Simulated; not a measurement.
**Calculated O-17 NMR of the central transition for VOF₃**

Cell: a Materials Project structure (computed, not necessarily an observed phase).

Space group P2_1/c (No. 14); a = 4.6021, b = 4.8274, c = 12.8404 Å, β = 110.33°.

```csv
site,Wyckoff,site symmetry,x,y,z
V,4e,1,0.7079,0.1999,0.1812
O,4e,1,0.0378,0.4488,0.3033
F9,4e,1,0.2027,0.9284,0.4107
F11,4e,1,0.6340,0.9189,0.9204
F12,4e,1,0.4337,0.9085,0.7051
```

One atom of each set is listed.

Computed with an electronic-structure code: DFT, r2SCAN, plane waves and PAW, scalar-relativistic, 500 eV cutoff, Γ-centred 6×5×2 k-points, Fermi–Dirac smearing 0.02 eV.

O-17 has I = 5/2 and Q = -25.58 mb (Pyykkö 2018); at 11.7 T its Larmor frequency is ν₀ = 67.6 MHz. Only the quadrupole interaction is simulated: positions count from each site's isotropic chemical shift, and J coupling is left out, as are shift anisotropy and dipolar coupling, which fast spinning averages.

Task: Give C_Q, η, the quadrupolar product P_Q = |C_Q|(1 + η²/3)^½, the second-order isotropic shift and the breadth of the pattern (fast magic-angle spinning) for each O site.

Result: 

```tsv
site	first shell	C_Q (MHz)	η	P_Q (MHz)	δ_QIS (ppm)	breadth (kHz)
O	2 V at 1.65–2.13 Å, angle 143°	1.46	0.96	1.67	-3.68	0.548
```

δ_QIS = −(ν_Q²/30ν₀²)[I(I+1) − 3/4](1 + η²/3) × 10⁶ ppm with ν_Q = 3|C_Q|/[2I(2I−1)]; it falls as 1/B₀² in ppm, and the breadth as 1/B₀ in kHz.

At this cell the r2SCAN pressure is -9 GPa, so with r2SCAN the cell would shrink if it were relaxed. The entry's cell may itself be off. The largest force is 1.5 eV/Å, so the atoms aren't at the calculated equilibrium and relaxing them would move these values.

Time and hardware: the run behind this (20 atoms in its input) took 2.3 min on one thread of Arm Neoverse V1. Command: `dft run input.yaml --threads 1 --pin off --max-ram 2560MiB --backend cpu --events-out ev --progress --plain --runs-dir out`. The host was shared, so the time is rough. The program was a development build.
